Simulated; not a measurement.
NiI2, 3 atoms in the cell. The structure is trigonal, space group R-3m (No. 166). Conventional cell: a = 3.892 Å, b = 3.892 Å, c = 19.634 Å, α = 90.00°, β = 90.00°, γ = 120.00°. Around I (site symmetry 3m) lie 3 Ni at 2.78 Å. Around Ni (site symmetry -3m) lie 6 I at 2.78 Å. 

```yaml
Program: an electronic-structure code
Task: relaxation of cell and atoms
Functional: revPBE
Dispersion: D4
Potentials_or_basis: built-in PAW
Cutoff: "420 eV (not typed: the program's choice for these potentials)"
k_mesh: 8 × 8 × 8
Occupations: fermi-dirac, width 0.05 eV
Spin: collinear spin, ferromagnetic start
Starting_moments: "[0.0, 0.0, 1.0] μB"
```

Potentials or basis: built-in PAW.

Command:

```bash
$ dft run input.yaml --threads 2 --pin off --max-ram 5632MiB --backend cpu --events-out ev --progress --plain --runs-dir out
```

Hardware: 2 threads of Intel(R) Xeon(R) Processor @ 2.50GHz (Skylake/Cascade Lake) (shared host).

Problem. Estimate the wall time of this run.

Solution. It took 2.9 min on 2 threads of Intel(R) Xeon(R) Processor @ 2.50GHz (Skylake/Cascade Lake), with other jobs on the host, peak memory 0.61 GiB. Counts: scf iterations 64, plane waves 1689, k points 65, bands 32, ion steps 6.
